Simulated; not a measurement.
**Cu3Sn under changes of volume**

One of the cells (14.652 Å³/atom); the others are scaled copies at fixed shape and fractional positions:

```
CELL_PARAMETERS angstrom
0.00000 3.08303 3.08303
3.08303 0.00000 3.08303
3.08303 3.08303 0.00000
ATOMIC_POSITIONS crystal
Sn 0.00000 0.00000 0.00000
Cu 0.25000 0.25000 0.25000
Cu 0.75000 0.75000 0.75000
Cu 0.50000 0.50000 0.50000
```

The cell comes from a database or a generator and needn't be the stable form of this composition.

```yaml
Program: an electronic-structure code
Functional: LDA
Potentials_or_basis: all-electron LAPW, scalar-relativistic
Cutoff: 256 eV (chosen from the basis error)
Basis_error_allowed: 0.002 eV/atom
k_mesh: 8 × 8 × 8
Occupations: fermi-dirac, width 0.05 eV
Spin: no spin polarisation
```

| volume (Å³/atom) | energy over the lowest point (meV/atom) | pressure (GPa) |
| --- | --- | --- |
| 13.773 | 0.00 | -3.8 |
| 14.066 | 9.16 | -6.2 |
| 14.359 | 22.53 | -8.4 |
| 14.652 | 39.55 | -10.2 |
| 14.945 | ? | ? |
| 15.238 | 82.74 | -13.3 |
| 15.531 | 108.08 | -14.5 |

Question: What does the run at 14.945 Å³/atom give?

Answer: Energy over the lowest point 59.76 meV/atom; pressure -11.9 GPa.

Worked out: A Birch-Murnaghan fit of order 3 (a polynomial in V^(-2/3)) to the other rows has its minimum at 13.39 Å³/atom, just outside them, with B0 = V·E''(V) = 144 GPa and B' = 5.3. It gives 59.77 meV/atom at 14.945 Å³/atom, against the run's 59.76, and -dE/dV = -11.8 GPa, against -11.9.

Energies are extrapolated to zero smearing.

Cost: 7 timed runs behind this (LDA single point; inputs of 4 atoms) took 6.7 to 7.5 s of wall time each (median 7.3 s), on 2 threads of Intel Xeon 6975P-C (Granite Rapids). Launch command: `dft run input.yaml --threads 2 --pin off --max-ram 8192MiB --backend cpu --events-out ev --progress --plain --runs-dir out`. The hosts were shared, so the times are rough. The program was a development build.
